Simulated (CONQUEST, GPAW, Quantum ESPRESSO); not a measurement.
One calculation of Ta2O5, 3 ways

```
Ta O
1.0
     3.67700    0.00000    0.00000
     0.00000    3.89700    0.00000
     0.00000    0.00000    6.21700
Ta O
2 5
Direct
  0.00000 0.00000 0.00000
  0.50000 0.00000 0.50000
  0.00000 0.50000 0.00000
  0.50000 0.00000 0.00000
  0.50000 0.50000 0.50000
  0.00000 0.00000 0.68100
  0.00000 0.00000 0.31900
```

Alike in all runs: task single point; functional PBEsol; k mesh 7 × 7 × 5; occupations fermi-dirac, width 0.05 eV; no spin polarisation; no spin-orbit coupling. Pressure is positive in compression and, in plane waves, holds the error of the finite cutoff.

| program and potentials | plane-wave cutoff (eV) | notes | pressure (GPa) | largest force (eV/Å) |
| --- | --- | --- | --- | --- |
| GPAW, PAW data sets generated for this functional | 800 | - | ? | ? |
| Quantum ESPRESSO, GBRV 1.5 PBEsol | 762 | - | 3.43 | 0.860 |
| CONQUEST, PseudoDojo NC PBEsol, DZP, grid cutoff 150 Ha | - | atomic basis | 6.12 | 0.826 |

**Question.** Estimate from the other rows what the run with GPAW, PAW data sets generated for this functional gave.

**Answer.** Pressure 3.28 GPa; largest force 0.833 eV/Å. The other rows, which needn't bracket it: pressure 3.43 to 6.12; largest force 0.826 to 0.860.

Wall times: PBEsol single point in Quantum ESPRESSO (7 atoms), 62 s on 2 MPI ranks of Intel Xeon 6975P-C (Granite Rapids). Each time covers all that its run computed. The hosts were shared, so the times are rough. Quantum ESPRESSO was version 7.5.
